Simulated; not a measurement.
Runs of the program on MnPt3. The structure is cubic, space group Pm-3m (No. 221). Conventional cell: a = 3.900 Å, b = 3.900 Å, c = 3.900 Å, α = 90.00°, β = 90.00°, γ = 90.00°. Around Pt (site symmetry 4/mmm) lie 8 Pt at 2.76 Å and 4 Mn at 2.76 Å. Around Mn (site symmetry m-3m) lie 12 Pt at 2.76 Å.

```tsv
task	level	spin	k mesh	cutoff (eV)	mesh quality	gap on the mesh (eV)	pressure (GPa)	moment (μB)
projected density of states	r2SCAN0	collinear, ferromagnetic start	4 × 4 × 4	500	coarse	none	(d)	5.10
single point	PBEsol	collinear, ferromagnetic start	7 × 7 × 7	420	not flagged	none	-4.9	4.21
projected density of states	LDA	collinear, ferromagnetic start	4 × 4 × 4	420	coarse	none	-11.6	(a)
projected density of states	PBE0	collinear, ferromagnetic start	4 × 4 × 4	420	coarse	none	(b)	5.09
single point	PBEsol	off	7 × 7 × 7	420	not flagged	none	-15.3	-
projected density of states	HSE06	collinear, ferromagnetic start	4 × 4 × 4	420	coarse	none	(c)	5.16
projected density of states	PBEsol	collinear, ferromagnetic start	4 × 4 × 4	420	coarse	none	-5.7	4.36
```

Alike in all rows: potentials or basis built-in PAW; cell as given; smearing fermi-dirac 0.05 eV.

Fill in the values left out.

(a) 4.27; (b) 3.1; (c) 2.9; (d) 0.7.

Caveats: some runs use coarse meshes; the PAW data sets come from PBE, with cores solved anew for the run's functional, which leaves a small shift of forces and pressure; the magnetic or orbital state may not be the lowest (some runs); the thresholds are loose for stress (some runs).

A k mesh can miss the band edges, and the runs leave out spin-orbit coupling on Pt.

A gap of «none» marks a metal or a gap under the smearing width.

Cost: 7 timed runs behind this (inputs of 4 atoms) took 2.8 s to 2.8 min of wall time each (median 10 s), on 2 threads of Intel Xeon at 2.5 GHz (Skylake/Cascade Lake). Launch command: `dft run input.yaml --threads 2 --pin off --max-ram 5632MiB --backend cpu --events-out ev --progress --plain --runs-dir out`. The hosts were shared, and the program was a development build.
